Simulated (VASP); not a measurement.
# TiPbO₃: forms and broadenings of the independent-particle spectrum

TiPbO₃, P4mm (no. 99), 5 atoms in the cell. PBE, independent-particle dielectric function; PAW potentials Pb_d, Ti_sv, O (PBE set).

## Input

INCAR.step1:
```
PREC     = Accurate       # precision mode
ENCUT    = 460            # plane-wave cutoff, eV
ISMEAR   = 0              # smearing method
SIGMA    = 0.02           # smearing width, eV
EDIFF    = 1E-8           # SCF threshold, eV
LASPH    = T              # aspherical terms in the spheres
KPAR     = 4            
LWAVE    = F              # write WAVECAR
LCHARG   = F              # write CHGCAR
LEPSILON = T              # dielectric tensor by DFPT
```

INCAR.step2, as INCAR.step1 but for:
```
- LWAVE = F
- LEPSILON = T
+ LWAVE = T
+ NBANDS = 78
```

INCAR.step3, as INCAR.step2 but for:
```
- EDIFF = 1E-8
- LWAVE = T
+ EDIFF = 1E-7
+ LWAVE = F
+ LOPTICS = T
+ NEDOS = 2000
+ CSHIFT = 0.1
+ ALGO = None
+ NELM = 1
+ ISTART = 1
```

INCAR.step4, as INCAR.step3 but for:
```
+ LNABLA = T
```

INCAR.step5, as INCAR.step4 but for:
```
- LNABLA = T
+ LPEAD = T
+ IPEAD = 2
```

INCAR.step6, as INCAR.step5 but for:
```
- IPEAD = 2
+ IPEAD = 1
```

INCAR.step7 changes the same tag again: IPEAD = 4.

INCAR.step8, as INCAR.step7 but for:
```
- CSHIFT = 0.1
- LPEAD = T
- IPEAD = 4
+ CSHIFT = 0.05
```

INCAR.step9, as INCAR.step8 but for:
```
- CSHIFT = 0.05
+ CSHIFT = 0.3
```

INCAR.step10 changes the same tag again: CSHIFT = 0.5.

INCAR.step11, as INCAR.step10 but for:
```
- ISMEAR = 0
- CSHIFT = 0.5
+ ISMEAR = -5
+ CSHIFT = 0.1
```

INCAR.step12, as INCAR.step11 but for:
```
- ISMEAR = -5
- SIGMA = 0.02
+ ISMEAR = 0
+ SIGMA = 0.2
```

INCAR.step13, as INCAR.step12 but for:
```
- SIGMA = 0.2
+ SIGMA = 0.02
+ OMEGAMAX = 12
```

INCAR.step14, as INCAR.step13 but for:
```
- OMEGAMAX = 12
+ OMEGAMAX = 60
```

KPOINTS:
```
k-points
0
Gamma
  6 6 6
```

POSCAR:
```
TiPbO3
1.0
    3.8795519000      0.0000000000      0.0000000000
    0.0000000000      3.8795519000      0.0000000000
    0.0000000000      0.0000000000      4.2858876200
Pb Ti O
1 1 3
Direct
    0.0000000000      0.0000000000      0.1235879500
    0.5000000000      0.5000000000      0.5825144400
    0.5000000000      0.5000000000      0.9957823200
    0.5000000000      0.0000000000      0.4941576500
    0.0000000000      0.5000000000      0.4941576500
```

Commands (each step's output is kept before the next begins):
```
cat potpaw_PBE.64/Pb_d/POTCAR potpaw_PBE.64/Ti_sv/POTCAR potpaw_PBE.64/O/POTCAR > POTCAR
cp INCAR.step1 INCAR
mpirun -np 4 vasp_std > vasp.out
rm WAVECAR CHG
cp INCAR.step2 INCAR
mpirun -np 4 vasp_std > vasp.out
cp INCAR.step3 INCAR
mpirun -np 4 vasp_std > vasp.out
cp INCAR.step4 INCAR
mpirun -np 4 vasp_std > vasp.out
cp INCAR.step5 INCAR
mpirun -np 4 vasp_std > vasp.out
cp INCAR.step6 INCAR
mpirun -np 4 vasp_std > vasp.out
cp INCAR.step7 INCAR
mpirun -np 4 vasp_std > vasp.out
cp INCAR.step8 INCAR
mpirun -np 4 vasp_std > vasp.out
cp INCAR.step9 INCAR
mpirun -np 4 vasp_std > vasp.out
cp INCAR.step10 INCAR
mpirun -np 4 vasp_std > vasp.out
cp INCAR.step11 INCAR
mpirun -np 4 vasp_std > vasp.out
cp INCAR.step12 INCAR
mpirun -np 4 vasp_std > vasp.out
cp INCAR.step13 INCAR
mpirun -np 4 vasp_std > vasp.out
cp INCAR.step14 INCAR
mpirun -np 4 vasp_std > vasp.out
```

## Result

- Direct gap on the mesh (eV): 2.39
- Gap on the mesh (eV): 1.74
- Bands: 78

One ground state, settings moved in the last step alone:

| Settings | ε at zero frequency | Mean energy of the absorption, weighted by Im ε (eV) | Time (s) |
|---|---|---|---|
| longitudinal form, CSHIFT 0.1 | 7.26 | 7.92 | 7 |
| transversal form (LNABLA) | 6.69 | 8.03 | 7 |
| finite differences (LPEAD), order 2 | 7.17 | 7.97 | 15 |
| finite differences (LPEAD), order 1 | 6.86 | 8.14 | 11 |
| finite differences (LPEAD), order 4 | 7.23 | 7.94 | 24 |
| CSHIFT 0.05 | 7.26 | 7.88 | 6 |
| CSHIFT 0.3 | 7.24 | 7.98 | 6 |
| CSHIFT 0.5 | 7.21 | 8.04 | 7 |
| tetrahedron method | 7.18 | 7.98 | 9 |
| SIGMA 0.2 | 7.26 | 7.92 | 7 |
| OMEGAMAX 12, which cuts the spectrum short | 6.48 | – | 5 |
| OMEGAMAX 60 | 7.26 | 7.92 | 5 |

The mean energy covers the spectrum up to 20 eV.

On the same mesh, density-functional perturbation theory with local fields gives ε = 6.89.

Limits: The 6×6×6 mesh is coarse for a spectrum: peaks stand apart that a denser mesh merges, and ε at zero frequency can be far too high; spin-orbit coupling is left out, which can matter with atoms this heavy; ε and the spectrum are means over the tensor's diagonal, which can differ by direction here.

VASP 6.6.1 took 648 s on 4 cores (Intel Xeon Platinum 8259CL @ 2.50GHz (Skylake/Cascade Lake)), a shared host.
